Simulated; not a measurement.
input.yaml for WN$_{2}$

```yaml
crystal:
  lattice:
    - [1.4449992602, 0.8342707119, 5.46667]
    - [-1.4449992602, 0.8342707119, 5.46667]
    - [0.0, -1.6685414237, 5.46667]
  atoms:
    - { symbol: W, position: [0.0, 0.0, 0.0] }
    - { symbol: "N", position: [0.177, 0.177, 0.177] }
    - { symbol: "N", position: [0.823, 0.823, 0.823] }
basis:
  ecutwfc: 420
kpoints:
  mp_grid: { grid: [6, 6, 6] }
hamiltonian:
  xc: pbe
  hubbard: { sites: [{ species: W, l: d, u_eff: 0.68 }] }
scf:
  occupations: { method: gaussian, width: 0.1 }
output:
  forces: true
  stress: true
  eigenvalues: true
```

Command:

```bash
dft run input.yaml --threads 1 --pin off --max-ram 1331MiB --backend cpu --events-out ev --progress --plain --runs-dir out
```

From the log (HF is the Harris–Foulkes energy, dr2 the density residual in eV):

```text
basis.fft_grid_basis auto: the FFT boxes are laid along the combinations [[1, 0, -1], [0, 1, -1], [0, 0, 1]] of the cell's own vectors, 2.890, 2.890 and 5.716 Å long. The dense box has 20×20×40 points. Along the cell's own vectors, as sized, it would have 40×40×40, 4.00 times as many. Of the 12 symmetry operations that the crystal satisfies within crystal.symmetry.tolerance (time reversal apart …
W: projections on atomic orbitals take those of the free atom [Kr 4d10 4f14] 5s2 5p6 5d4 6s2, of charge +0.00 (hamiltonian.pseudopotentials.projection_atoms); the dataset's partial waves leave at most 6.5e-5 of an orbital's norm unspanned inside its sphere
N: projections on atomic orbitals take those of the free atom [He] 2s2 2p3, of charge +0.00 (hamiltonian.pseudopotentials.projection_atoms); the dataset's partial waves leave at most 9.3e-9 of an orbital's norm unspanned inside its sphere
Pseudopotential: W, paw, valence charge 14, recommended cutoff 420 eV (normal)
Pseudopotential: N, paw, valence charge 5, recommended cutoff 420 eV (normal)
Crystal: 3 atoms, lattice volume = 39.541 Å³
Basis set: ecut = 420 eV, 781 PW (Γ), FFT grids on a1−a3, a2−a3, a3, exchange–correlation on 40×40×80 points (8 copies of the dense FFT grid, shifted against one another)
Bands: 16, of which v1, the nominal top of the filled ones, is band 12 counted from 1 (11 counted from 0)
Symmetry: 12 space group operations
Space group: R-3m (ITA 166), of the structure as read, at distance tolerance 3.4e-5 Å
k-points: 32 of 216
Initial density: superposition of atomic densities
SCF iter   1: HF=-11147.284653 eV  Δρ=1.57e-1  dr2=3.88e1
SCF iter   2: HF=-11208.537438 eV  Δρ=6.20e-1  dr2=4.72e2  recentre
SCF iter   3: HF=-11143.758102 eV  Δρ=6.39e-2  dr2=1.67e0
SCF iter   4: HF=-11143.471975 eV  Δρ=2.32e-2  dr2=5.61e-1
   ...
SCF iter   9: HF=-11143.428143 eV  Δρ=1.37e-4  dr2=1.04e-5
SCF iter  10: HF=-11143.428141 eV  Δρ=1.53e-5  dr2=1.49e-7
SCF iter  11: F=-11143.428141 eV  HF=-11143.428141 eV  Δρ=4.64e-6  dr2=2.68e-8
SCF 1 converged in 11 iterations: F = -11143.428141 eV  dr2 = 2.68e-8
SCF converged after 11 iterations
Free energy (F): -11143.428141 eV
E sigma→0 (E₀):  -11143.419976 eV
Entropy (-TS):   -0.016331 eV (-5.444 meV/atom)
Fermi energy:    11.865340 eV
--- Forces (eV/Å), atoms counted from 1 ---
  atom   1  W      0.00000000     0.00000000     0.00000000
  atom   2  N      0.00000000     0.00000000     0.88742421
  atom   3  N      0.00000000    -0.00000000    -0.88742421
--- Stress (GPa, compression-positive) ---
      -19.875489      -0.000000       0.000000
        0.000000     -19.875489       0.000000
        0.000000       0.000000     -14.601812
  P = ⅓ Tr σ = -18.1176 GPa (-181.176 kbar)
```

The inputs are trials, many of them unsound on purpose. Their numbers show the effect of the settings and aren't properties of the material. Under a U the state reached may not be the lowest.

Timing: 4 timed runs behind this needed 2.9 to 7.5 s of wall time each, on one thread (processor not recorded). Of these: PBE single point, 2.9 s; PBE+U single point, 7.5 s. The times give a sense of scale, and aren't a controlled comparison. The program was a development build.
